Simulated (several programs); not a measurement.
Many methods on one cell: LiBr (P6_3mc)

LiBr (P6_3mc) from a database of computed structures, relaxed with r2SCAN in the unnamed code, was computed with several methods. Space group P6_3mc (No. 186), hexagonal; conventional cell a = 4.157 Å, c = 6.689 Å, 25.03 Å³ an atom. Li has 4 Br at 2.53–2.54 Å; Br has 4 Li at 2.53–2.54 Å. No spin polarisation and no zero-point or thermal motion.

```cif
data_structure
_symmetry_space_group_name_H-M 'P 1'
_symmetry_Int_Tables_number 1
_cell_length_a 4.1569
_cell_length_b 4.1569
_cell_length_c 6.6892
_cell_angle_alpha 90.000
_cell_angle_beta 90.000
_cell_angle_gamma 120.000
_cell_volume 100.10
loop_
_atom_site_label
_atom_site_type_symbol
_atom_site_fract_x
_atom_site_fract_y
_atom_site_fract_z
_atom_site_occupancy
Li1 Li 0.66667 0.33333 0.87719 1
Li2 Li 0.33333 0.66667 0.37719 1
Br1 Br 0.66667 0.33333 0.49780 1
Br2 Br 0.33333 0.66667 0.99780 1
```

Gaps and times are for a single point on this cell; volume and bulk modulus come from each method's own relaxation or energy curve at fixed shape, which is too stiff where a cell has free coordinates or axes. Times are rough, from shared hosts (AMD EPYC 7R13 Processor; Arm Neoverse N1; Arm Neoverse V1). A double dagger marks a value from a curve with shape and coordinates held. A star marks a curve whose lowest point is an end point. PM6 (MOPAC), PM7 (MOPAC), GFN1-xTB (tblite), GFN2-xTB (tblite) treat a cluster of cells at its zone centre, which samples few k points: where these miss a band edge, the gap comes out too large for that reason alone. Gaps from k meshes are read at a limited set of points (mesh, symmetry points, PBE's band edges), so each method's own least gap may be somewhat smaller. Force fields have no electrons; where one was fitted to this phase, its volume and modulus reflect the fit. xTB and the PM methods were fitted mostly to molecules, and can miss a solid's gap by electronvolts. Minimal bases can be far off for gaps. Times of the plane-wave ladder aren't listed, since it ran on unlike processors and cards. GLLB-SC's gap includes the derivative discontinuity. G0W0 is at finite bands, cutoff and mesh. d marks a direct gap, i an indirect one (no mark: not told apart), a dash a value that wasn't computed or didn't pass its checks.

```csv
method,kind,gap (eV),own volume (Å³/atom),bulk modulus (GPa),atoms computed,processor time
PBEsol,semilocal,–,24.48,–,4,–
ffield.eim (LAMMPS),force field,–,–,–,4,–
light PBE (260 eV and a coarse mesh),light plane-wave,5.00 d,25.54‡,21‡,4,1.6 s
GFN1-xTB (tblite),tight binding,2.45,24.58‡,30‡,cluster,–
PM7 (MOPAC),semi-empirical,12.07,–,–,cluster,–
PBE/single zeta (GPAW),small basis,4.24 d,–,–,4,–
GFN2-xTB (tblite),tight binding,9.26,27.94*‡,20*‡,cluster,–
PM6 (MOPAC),semi-empirical,11.29,–,–,cluster,–
PBE/SZV (CP2K),small basis,4.37 d,–,–,4,–
PBE,semilocal,4.98 d,25.65,19‡,4,–
GLLB-SC (GPAW),model potential,8.52,–,–,4,–
PBE/DZVP (CP2K),small basis,4.99 d,26.00‡,18‡,4,–
LDA,semilocal,4.60 d,22.97,–,4,–
HSE06+SOC,hybrid,5.99 d,–,–,4,–
r2SCAN,semilocal,5.64 d,25.03,21‡,4,–
PBE+SOC,semilocal,4.82 d,–,–,4,–
r2SCAN0,hybrid,7.20 d,–,–,4,–
G0W0@PBE (220 eV screening cutoff),many-body,7.52,–,–,4,–
G0W0@HSE06 (220 eV screening cutoff),many-body,8.07,–,–,4,–
PBE0,hybrid,6.85 d,–,–,4,–
G0W0@PBE0 (220 eV screening cutoff),many-body,8.28,–,–,4,–
HSE06,hybrid,6.15 d,25.12,–,4,–
G0W0@r2SCAN (300 eV screening cutoff),many-body,7.90,–,–,4,–
Hartree-Fock,exact exchange,12.70 d,–,–,4,–
DDH-PBE0,hybrid,7.70 d,–,–,4,–
```

Against HSE06 (6.15 eV) and with closed or daggered gaps left aside, the nearest gap at the points sampled is that of HSE06+SOC (-0.16 eV) and the farthest that of Hartree-Fock (+6.55 eV). HSE06 is only a yardstick of convenience: for gaps this wide it usually falls short of measured ones, so a larger value can be the better one.

Volumes against r2SCAN's: PBEsol -2.2 %, PBE +2.5 %, LDA -8.2 %, HSE06 +0.4 %.

Relaxed on its own, the cell leaves this structure with ffield.eim (LAMMPS), so no volume is listed.

Only the rows marked +SOC include spin-orbit coupling.
